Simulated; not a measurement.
## CrB2: the effect of functional

CrB2:

```
CELL_PARAMETERS angstrom
2.97000 0.00000 0.00000
-1.48500 2.57210 0.00000
0.00000 0.00000 3.07000
ATOMIC_POSITIONS crystal
Cr 0.00000 0.00000 0.00000
B 0.66667 0.33333 0.50000
B 0.33333 0.66667 0.50000
```

Alike in all runs:

* Program: an electronic-structure code
* Task: band structure
* Potentials or basis: all-electron LAPW, scalar-relativistic
* Basis error allowed: 0.002 eV/atom
* k mesh: 10 × 10 × 9
* Occupations: fermi-dirac, width 0.05 eV
* Spin: collinear spin, ferromagnetic start
* Starting moments: [3.0, 0.0, 0.0] μB

| functional | cutoff | pressure (GPa) | moment (μB) |
| --- | --- | --- | --- |
| PBEsol | 295 eV (chosen from the basis error) | ? | ? |
| LDA | 298 eV (chosen from the basis error) | -19.7 | 0.86 |
| r2SCAN | 294 eV (chosen from the basis error) | 1.4 | 2.03 |

Q: What does the run with functional PBEsol give?

A: Pressure -11.4 GPa; moment 1.15 μB.

Caveats: a cell with one magnetic atom can't hold antiferromagnetic order, which such compounds often take.

Wall times with 3 atoms in the input: LDA band structure, 9.4 s; PBEsol band structure, 9.5 s; r2SCAN band structure, 12 s. They ran on 4 threads of AMD EPYC 7R43 (Zen 3). Each time covers all that its run computed. The hosts were shared with other jobs. The program was a development build.
